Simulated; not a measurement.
**Ti6O: further runs on the relaxed cell**

The task here is to estimate one member of a computed series from the others.

Method: DFT PBE, scalar-relativistic, plane waves, PAW.

### The system as given

It takes space group P-31m (No. 162, trigonal). Conventional cell: a = 5.115 Å, b = 5.115 Å, c = 4.749 Å, α = 90.00°, β = 90.00°, γ = 120.00°. Ti (site symmetry m) has 1 O at 2.10 Å as nearest neighbours. O (site symmetry -3m) has 6 Ti at 2.10 Å as nearest neighbours.

As a file:

```cif
data_structure
_symmetry_space_group_name_H-M 'P-31m'
_symmetry_Int_Tables_number 162
_cell_length_a 5.1150
_cell_length_b 5.1150
_cell_length_c 4.7490
_cell_angle_alpha 90.000
_cell_angle_beta 90.000
_cell_angle_gamma 120.000
_cell_volume 107.60
loop_
_atom_site_label
_atom_site_type_symbol
_atom_site_symmetry_multiplicity
_atom_site_Wyckoff_symbol
_atom_site_fract_x
_atom_site_fract_y
_atom_site_fract_z
_atom_site_occupancy
Ti1 Ti 6 k 0.33115 0.00000 0.26025 1
O1 O 1 a 0.00000 0.00000 0.00000 1
```

It is the result of an earlier relaxation at this level (volume 15.37 Å³/atom; gap on the mesh: none (metal)).

The first run:

The input, input.yaml:

```yaml
crystal:
  lattice:
    - [5.0633342212, 0.0, 0.0]
    - [-2.5316671106, 4.3849760634, 0.0]
    - [0.0, 0.0, 4.7010721474]
  atoms:
    - { symbol: Ti, position: [0.3311462667, 0.0, 0.2602510384] }
    - { symbol: Ti, position: [0.0, 0.3311462667, 0.2602510384] }
    - { symbol: Ti, position: [0.6688537333, 0.6688537333, 0.2602510384] }
    - { symbol: Ti, position: [0.0, 0.6688537333, 0.7397489616] }
    - { symbol: Ti, position: [0.6688537333, 0.0, 0.7397489616] }
    - { symbol: Ti, position: [0.3311462667, 0.3311462667, 0.7397489616] }
    - { symbol: O, position: [0.0, 0.0, 0.0] }
basis:
  ecutwfc: 420
kpoints:
  mp_grid: { grid: [9, 9, 8] }
hamiltonian:
  xc: pbe
scf:
  occupations: { method: gaussian, width: 0.1 }
output:
  forces: true
  stress: true
  eigenvalues: true
relax:
  adjacent_minimum: "off"
  f_tol: 0.01
  max_steps: 30
  cell: { stress_tol: 0.1, fix: [volume] }
```

Run with:

```bash
$ dft run input.yaml --threads 2 --pin off --max-ram 5120MiB --backend cpu --events-out ev --progress --plain --runs-dir out
```

Among the steps run: The cell scaled to 0.97 of its volume; Volume × 1.03; Volume × 0.94; Point at V/V0 = 1.06; The cell scaled to 0.91 of its volume; The cell scaled to 1.10 of its volume; Volume × 0.88.

One of the session's tables, all rows but one given; the rest of the session is left out.

It belongs to the step «Equation of state». 

```
volume (Å³/atom)  energy above the lowest point (meV/atom)  pressure (GPa)
          13.527                                     111.9           21.61
          13.989                                      59.6           14.97
          14.450                                      25.0            9.22
          14.911                                         ?               ?
          15.372                                       0.0           -0.03
          15.833                                       5.6           -3.74
          16.294                                      21.2           -6.93
          16.909                                      54.9          -10.49
```

**Question.** Estimate the row for volume (Å³/atom) = 14.911.

Worked estimate for «energy above the lowest point (meV/atom)». A straight line through the neighbours (14.450, 25.0) and (15.372, 0.0) gives 25.0 + (0.0 − 25.0) × (14.911 − 14.450) / (15.372 − 14.450) = 12.5; a parabola fitted to 4 rows on both sides gives 5.8.

**Answer.** energy above the lowest point (meV/atom): 5.9; pressure (GPa): 4.26. In «energy above the lowest point (meV/atom)» the line misses by +6.6 and the parabola by -0.1.

To keep in mind: The final runs have no spin polarisation, so no magnetic state was tried and one may lie lower.

Wall times with 7 atoms in the input, where recorded: PBE fixed-volume relaxation (7 runs), 44 to 73 s each; PBE cell relaxation, 76 s. They ran on 2 threads (processor not recorded). The times give a sense of scale, and aren't a controlled comparison. The program was a development build.
